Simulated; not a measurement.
GdTlTe2 (R-3m); volume scaled by 0.8.

```
Gd Tl Te
1.0
     2.08519    1.20388    7.54597
    -2.08519    1.20388    7.54597
     0.00000   -2.40777    7.54597
Gd Tl Te
1 1 2
Direct
  0.00000 0.00000 0.00000
  0.50000 0.50000 0.50000
  0.73841 0.73841 0.73841
  0.26159 0.26159 0.26159
```

The reference geometry is a structure from the Materials Project; nothing is relaxed.

Functional, mesh and filling: PBE, 7×7×7 k mesh, Fermi–Dirac smearing of 0.05 eV. LAPW is all-electron LAPW. Site moments are integrated in spheres about the atoms. Start moments (μB): Gd1 -7.

The self-consistent cycle went as follows.

```
iteration  Harris–Foulkes energy less the last (meV)  density residual (eV)   M (μB)  ∫|m| (μB)
        1                                   -309.757                2.4e+00  -7.0100     7.1427
        2                                   -188.389                1.7e+00  -7.0104     7.1477
        3                                   -108.259                8.1e-01  -6.9992     7.1173
        4                                    -29.445                2.0e-01  -6.9918     7.0920
        5                                      0.218                1.0e-02  -6.9817     7.0544
        6                                      5.451                4.6e-03  -6.9832     7.0546
        7                                      1.583                2.6e-03  -6.9851     7.0592
        8                                     -0.475                3.3e-04  -6.9889     7.0684
        9                                      0.007                7.0e-05  -6.9901     7.0704
       10                                      0.015                2.6e-05  -6.9902     7.0710
       11                                      0.004                1.1e-05  -6.9900     7.0706
       12                                      0.000                3.5e-07  -6.9898     7.0702
       13                                      0.000                6.8e-08  -6.9899     7.0703
       14                                      0.000                1.8e-08  -6.9899     7.0702
```

Site moments (μB): Gd1 -6.94, Tl2 0.00, Te3 0.01, Te4 0.01. Cell moment -6.99 μB.

Without U a semilocal functional puts the f levels too near the Fermi level, which can change moments and the order of magnetic states; site and cell moments are spin moments. Spin–orbit coupling is left out although heavy atoms are present. With open f shells a run can end in a state that isn't the lowest. The magnetic state is the one that this cell and start allow. It needn't be the compound's measured order, which may need a larger cell or be absent.

The run behind this (4 atoms in its input) took 96 s of wall time on 2 threads of Intel Xeon Platinum 8259CL (Skylake/Cascade Lake), with a peak memory of 1.2 GiB. Command: `dft run input.yaml --threads 2 --pin off --max-ram 6144MiB --backend cpu --events-out ev --progress --plain --runs-dir out`. The host was shared, and the program was a development build.
